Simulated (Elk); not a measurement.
## Density of states of CeTe

```
CELL_PARAMETERS angstrom
0.00000 3.17300 3.17300
3.17300 0.00000 3.17300
3.17300 3.17300 0.00000
ATOMIC_POSITIONS crystal
Ce 0.00000 0.00000 0.00000
Te 0.50000 0.50000 0.50000
```

The geometry is COD entry 9008617, unchecked; take it as a test cell.

Semilocal functionals without a Hubbard term describe localised f shells poorly; where the shell is localised, the real material differs.

Runs of this kind can end on a higher state of the open shell or of the magnetic order, so this needn't be the ground state of the method.

No spin–orbit coupling, which matters for the heavy atoms here.

Method: Elk 11.2.3 with local patches, DFT, PBE, all-electron APW+lo, Dirac cores, scalar-relativistic bands.

Sampling and basis: a Γ-centred 9×9×9 k mesh, Fermi–Dirac smearing of 0.0544 eV, R·Kmax = 8 on the mean sphere radius, lmax = 10, spin-polarised from start moments Ce1 up, ending with a cell moment of 1.14 μB; no run of a second program bears this one out, and levels, gaps and moments can depend on Elk's basis and start.

States per eV and cell, averaged over 0.6 eV, from -5.5 to 3.5 eV, with energies (bin centres) from the Fermi level; empty bins are left out. The partial columns, the largest 3 alone, are parts inside the muffin-tin spheres by angular momentum, or the part between the spheres (interstitial), summed over atoms of an element and both spins.

| E (eV) | spin-up | spin-down | Ce f | interstitial | Ce d |
| --- | --- | --- | --- | --- | --- |
| -5.3 | 0.07 | 0.03 | 0.00 | 0.05 | 0.00 |
| -4.8 | 0.70 | 0.57 | 0.01 | 0.65 | 0.07 |
| -4.2 | 0.85 | 0.87 | 0.01 | 0.84 | 0.10 |
| -3.6 | 2.12 | 1.94 | 0.05 | 1.73 | 0.39 |
| -3.0 | 1.27 | 1.51 | 0.09 | 1.14 | 0.21 |
| -2.4 | 0.18 | 0.27 | 0.03 | 0.17 | 0.02 |
| -1.3 | 0.11 | 0.03 | 0.01 | 0.08 | 0.04 |
| -0.7 | 0.56 | 0.25 | 0.22 | 0.36 | 0.17 |
| -0.1 | 5.00 | 0.81 | 4.51 | 0.84 | 0.32 |
| 0.5 | 6.87 | 4.45 | 9.95 | 0.88 | 0.35 |
| 1.0 | 1.12 | 7.14 | 6.96 | 0.69 | 0.45 |
| 1.6 | 1.14 | 1.46 | 0.91 | 0.71 | 0.78 |
| 2.2 | 1.79 | 1.60 | 0.36 | 1.17 | 1.53 |
| 2.8 | 1.60 | 1.76 | 0.18 | 1.17 | 1.61 |
| 3.3 | 1.37 | 1.54 | 0.11 | 1.02 | 1.33 |

(1) Which of the resolved shells contributes most within 0.3 eV of the Fermi level?

(2) Where is the centre of the filled Ce f states between -15 eV and the top of the filled states?

Results:

(1) Ce f, with 84 % of all states there; Ce d follows with 4 %.

(2) -0.52 eV from the Fermi level.

The Elk run behind this (2 atoms in its input) needed 3.6 min (wall time) on one thread (processor not recorded).
